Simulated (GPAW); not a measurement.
The system is NbB2.

```
Nb B
1.0
     3.08600    0.00000    0.00000
    -1.54300    2.67255    0.00000
     0.00000    0.00000    3.30600
Nb B
1 2
Direct
  0.00000 0.00000 0.00000
  0.66667 0.33333 0.50000
  0.33333 0.66667 0.50000
```

| Item | Value |
| --- | --- |
| Program | GPAW 26.7.0 |
| Task | relaxation of cell and atoms |
| Functional | revPBE |
| Dispersion | D3(BJ) |
| Potentials or basis | the program's PAW data sets (release 1.2.1) made for this functional |
| Cutoff | 800 eV |
| Basis | pw |
| k mesh | 10 × 10 × 8 |
| Occupations | fermi-dirac, width 0.05 eV |
| Spin | no spin polarisation |

At the start: pressure -7.3 GPa; volume 9.09 Å³/atom.

Where does the relaxation end?

Over 7 steps the energy falls by 5.1 meV/atom and the volume is 8.87 Å³/atom (-2.5 %); space group P6/mmm (No. 191, to 0.05 Å).

Step by step:
| step | energy change (eV) | largest force (eV/Å) | pressure (GPa) | volume (Å³) |
| --- | --- | --- | --- | --- |
| 1 | 0.0000 | 0.0000 | -7.34 | 27.27 |
| 2 | -0.0064 | 0.0000 | -5.64 | 27.10 |
| 3 | -0.0149 | 0.0000 | 0.17 | 26.58 |
| 4 | -0.0149 | 0.0000 | 0.03 | 26.60 |
| 5 | -0.0151 | 0.0000 | -0.24 | 26.62 |
| 6 | -0.0152 | 0.0000 | -0.21 | 26.61 |
| 7 | -0.0152 | 0.0000 | -0.06 | 26.60 |

Final structure:
```cif
data_structure
_symmetry_space_group_name_H-M 'P 1'
_symmetry_Int_Tables_number 1
_cell_length_a 3.0654
_cell_length_b 3.0654
_cell_length_c 3.2683
_cell_angle_alpha 90.000
_cell_angle_beta 90.000
_cell_angle_gamma 120.000
_cell_volume 26.60
loop_
_atom_site_label
_atom_site_type_symbol
_atom_site_fract_x
_atom_site_fract_y
_atom_site_fract_z
_atom_site_occupancy
Nb1 Nb 0.00000 0.00000 0.00000 1
B1 B 0.66667 0.33333 0.50000 1
B2 B 0.33333 0.66667 0.50000 1
```

Caveat: the real-space grid changes only in steps as the cell moves; pairwise dispersion overbinds metals, which lowers pressure and volume.

Timing: the revPBE+D3(BJ) cell relaxation behind this (3 atoms in its input) took 3.3 min (wall time) on one thread of Arm Neoverse V1. The host was shared with other jobs, which can slow a run.
